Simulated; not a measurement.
# Zn₂SeS: rattling a relaxed structure

It was relaxed at this level from a Materials Project cell.

All numbers below come from an electronic-structure code, DFT PBE, scalar-relativistic, plane waves, PAW. Plane waves to 420 eV, a k mesh through Γ of 8×8×6 on the computed 4-atom cell and Gaussian smearing (0.02 eV); no spin polarisation.

The cell below (4 atoms, space group P-4m2 (No. 115)) is relaxed within its symmetry.

```cif
data_structure
_symmetry_space_group_name_H-M 'P 1'
_symmetry_Int_Tables_number 1
_cell_length_a 3.9503
_cell_length_b 3.9503
_cell_length_c 5.5867
_cell_angle_alpha 90.000
_cell_angle_beta 90.000
_cell_angle_gamma 90.000
_cell_volume 87.18
loop_
_atom_site_label
_atom_site_type_symbol
_atom_site_fract_x
_atom_site_fract_y
_atom_site_fract_z
_atom_site_occupancy
Zn1 Zn 0.50000 0.00000 0.76307 1
Zn2 Zn 0.00000 0.50000 0.23693 1
Se1 Se 0.00000 0.00000 0.50000 1
S1 S 0.50000 0.50000 0.00000 1
```

For the test a repeat of it with 8 atoms (edges 3.95, 3.95, 11.17 Å) was strained at random (σ = 1.5 % a component), the atoms were moved at random (σ = 0.15 Å), and all was relaxed again on a coarse 4×4×2 mesh (in the run’s order of axes) with 0.10 eV smearing, with no symmetry imposed.

Problem. What happens?

Solution. It returns, within 1 meV/atom of the unmoved cell on that mesh and with the same symmetry when read at 0.1 Å. No instability shows in this cell; modes of other wave vectors, which need another repeat, aren't tested.

Wall time of the runs, where recorded: PBE single point (8 atoms), 7.9 s; PBE cell relaxation (2 runs, 4 to 8 atoms), 53 s to 2 min each. They ran on one thread of AMD EPYC 7R43 (Zen 3). Launch command: `dft run input.yaml --threads 1 --pin off --max-ram 2560MiB --backend cpu --events-out ev --progress --plain --runs-dir out`. This isn't a like-for-like benchmark. The hosts were shared with other jobs. The program was a development build.
